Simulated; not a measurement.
Runs of the program on GaAs. The structure is orthorhombic, space group Pmm2 (No. 25). Conventional cell: a = 2.675 Å, b = 5.269 Å, c = 2.822 Å, α = 90.00°, β = 90.00°, γ = 90.00°. As (site symmetry mm2) has 4 As at 2.68 to 2.82 Å and 2 Ga at 2.82 Å as nearest neighbours. Ga (site symmetry mm2) has 4 Ga at 2.68 to 2.82 Å and 2 As at 2.82 Å as nearest neighbours. Measurements of this composition are mostly on another form, of space group No. 216.

| task | level | cutoff (eV) | pressure (GPa) | V0 of scaled cells (Å³/atom) | B0 (GPa) | largest force (eV/Å) |
| --- | --- | --- | --- | --- | --- | --- |
| band structure | PBEsol | 259 | -3.5 | - | - | (a) |
| band structure | LDA | 259 | -5.2 | - | - | 0.10 |
| equation of state | PBEsol | - | - | (b) | 72 | - |
| equation of state | r2SCAN | - | - | 19.18 | 70 | - |

Alike in all rows: potentials or basis all-electron LAPW, scalar-relativistic; no spin polarisation; cell as given; k mesh 10 × 5 × 9; smearing fermi-dirac 0.05 eV; basis error allowed 0.001 eV/atom.

Q: Fill in the values left out.

A: (a) 0.07; (b) 18.81.

Caveats: the cell was scaled at fixed shape and fractional positions, which overstates the stiffness of a crystal with free parameters, most of all of layers and chains (some runs).

Runs at the PBE level aren't shown here.

Wall times with 2 atoms in the input: LDA band structure, 51 s; PBEsol band structure, 51 s; PBEsol equation of state, 5.3 min; r2SCAN equation of state, 6 min. They ran on one thread of Arm Neoverse V1. The times give a sense of scale, and aren't a controlled comparison. The hosts were shared, so the times are rough. The program was a development build.
